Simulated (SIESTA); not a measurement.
Runs of SIESTA 5.4.2 on SiC (Moissanite 3C). Symmetry: F-43m, No. 216, cubic system. The conventional cell has a = 4.358 Å, b = 4.358 Å, c = 4.358 Å, α = 90.00°, β = 90.00°, γ = 90.00°. Si (site symmetry -43m) is surrounded by 4 C at 1.89 Å. C (site symmetry -43m) is surrounded by 4 Si at 1.89 Å. 

```tsv
task	level	potentials or basis	spin	cell	k mesh	wannier functions	bands left out below	wannier mesh	force tolerance	energy shift	gap on the mesh (eV)	pressure (GPa)
Wannier functions	BLYP	PseudoDojo 0.4 standard (PBE files), TZP (energy shift 0.003 Ry)	off	as given	8 × 8 × 8	4	0	6 × 6 × 6	-	0.003 Ry	1.70	13.2
relaxation of the atoms	optB88-vdW	PseudoDojo 0.4 standard (PBE files), DZP (energy shift 0.01 Ry)	collinear, ferromagnetic start	atoms relaxed	10 × 10 × 10	-	-	-	0.04 eV/Å	0.01 Ry	1.49	6.2
single point	vdW-DF	PseudoDojo 0.4 standard (PBE files), DZP (energy shift 0.002 Ry)	off	as given	10 × 10 × 10	-	-	-	-	0.002 Ry	(a)	10.8
single point	PBEsol	PseudoDojo 0.4 standard (PBEsol files), DZP (energy shift 0.003 Ry)	off	as given	10 × 10 × 10	-	-	-	-	0.003 Ry	1.22	(b)
```

Alike in all rows: smearing fermi-dirac 0.05 eV; grid cutoff 500 Ry.

Question: Fill in the values left out.

Answer: (a) 1.66; (b) 2.9.

Caveats: the basis of atomic orbitals isn't converged, which shifts pressures, moduli and gaps; the potentials were made for another functional, which shifts forces and pressure (some runs).

A k mesh can miss the band edges.

Not every run made on this cell is shown here.

Run times: 4 timed runs behind this (inputs of 2 atoms) needed 32 to 72 s of wall time each, on one thread of Arm Neoverse V1 or Arm Neoverse V2. Among them: PBEsol single point, 32 s; optB88-vdW relaxation, 56 s; vdW-DF single point, 72 s. Launch command of the longest: `siesta SiC.fdf > SiC.out 2>&1`. This isn't a like-for-like benchmark. The hosts were shared with other jobs, which can slow a run.
